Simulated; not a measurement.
Al₂O₃, space group R3m: an equation of state with a fit, run with the program's Python interface.

`eos_al2o3.py`
```python
"""Energy against volume for Al2O3, with a fit."""

import argparse

import dft as az
import numpy as np
from scipy.optimize import curve_fit

parser = argparse.ArgumentParser(description="Energy against volume for Al2O3, with a fit.")
parser.add_argument("--xc", required=True, help="exchange-correlation functional")
parser.add_argument("--occupations", default="Fixed", help="how the bands are filled")
parser.add_argument("--cutoff-ev", type=float, required=True, help="plane-wave cutoff (eV)")
parser.add_argument("--kmesh", type=int, nargs=3, required=True, help="k-point sampling")
args = parser.parse_args()

VECTORS = np.array([
    [1.50084, 0.86651, 5.76671],
    [-1.50084, 0.86651, 5.76671],
    [0.0, -1.73302, 5.76671],
])
SITES = [
    ("Al", (0.80706, 0.80706, 0.80706)),
    ("Al", (0.30674, 0.30674, 0.30674)),
    ("O", (0.97183, 0.97183, 0.97183)),
    ("O", (0.41788, 0.41788, 0.41788)),
    ("O", (0.19349, 0.19349, 0.19349)),
]


def make_crystal(cell):
    crystal = az.Crystal(lattice=az.Lattice.of(cell))
    for symbol, position in SITES:
        crystal = crystal.atom(symbol, position)
    return crystal

def vinet(v, e0, v0, b0, b1):
    eta = (v / v0) ** (1 / 3)
    return e0 + 2 * b0 * v0 / (b1 - 1) ** 2 * (2 - (5 + 3 * b1 * (eta - 1) - 3 * eta) * np.exp(-1.5 * (b1 - 1) * (eta - 1)))

# scale the volume, keep shape and fractions
volumes, energies = [], []
for scale in np.linspace(0.92, 1.08, 7):
    cell = VECTORS * scale ** (1 / 3)
    model = make_crystal(cell).calculation()
    model = model.functional(args.xc).occupations(args.occupations)
    model = model.basis(args.cutoff_ev)
    model = model.kpoints(*args.kmesh)
    rep = model.run(threads=1, pin="off").report
    volumes.append(abs(np.linalg.det(cell)) / len(SITES))
    energies.append(rep["free_energy_ev"] / len(SITES))
    print(f"V = {volumes[-1]:8.4f} A^3/atom  F = {energies[-1]:.5f} eV/atom")

guess = (min(energies), volumes[int(np.argmin(energies))], 0.5, 4.5)
(e0, v0, b0, b1), _ = curve_fit(vinet, np.array(volumes), np.array(energies), p0=guess, maxfev=20000)
print(f"Vinet fit: V0 = {v0:.4f} A^3/atom, B0 = {160.21766 * b0:.1f} GPa, B1 = {b1:.2f}")
print("largest residual", round(1000 * float(np.abs(vinet(np.array(volumes), e0, v0, b0, b1) - energies).max()), 3), "meV/atom")
```

From its runs, with one value withheld:

| V (Å³/atom) | F less the lowest row shown (meV/atom) |
| --- | --- |
| 8.280 | ? |
| 8.520 | 22.93 |
| 8.759 | 5.99 |
| 8.999 | 0.00 |
| 9.239 | 3.60 |
| 9.479 | 15.62 |
| 9.719 | 35.03 |

What is the missing energy at 8.280 Å³ an atom?

A third-order Birch-Murnaghan fit, E = E0 + (9 V0 B0 / 16) [(t - 1)³ B' + (t - 1)² (6 - 4t)] with t = (V0/V)^(2/3), through the 6 rows shown gives V0 = 9.024 Å³, B0 = 237.3 GPa, B' = 3.94 and E0 = -0.05 meV. At V = 8.280 Å³, t = 1.05910, and the fit extrapolates to 52.37 meV. The run gave 52.35 meV, a miss of 0.02 meV.

What to keep in mind:
- Shape and fractional positions are held along the curve, so the bulk modulus is an upper value where they are free to relax.
- This cell is a computed structure, which may not be the phase found in nature.
- Finished in 91 s on 1 thread of Arm Neoverse V1, with other jobs on the host, peak memory 0.57 GiB.
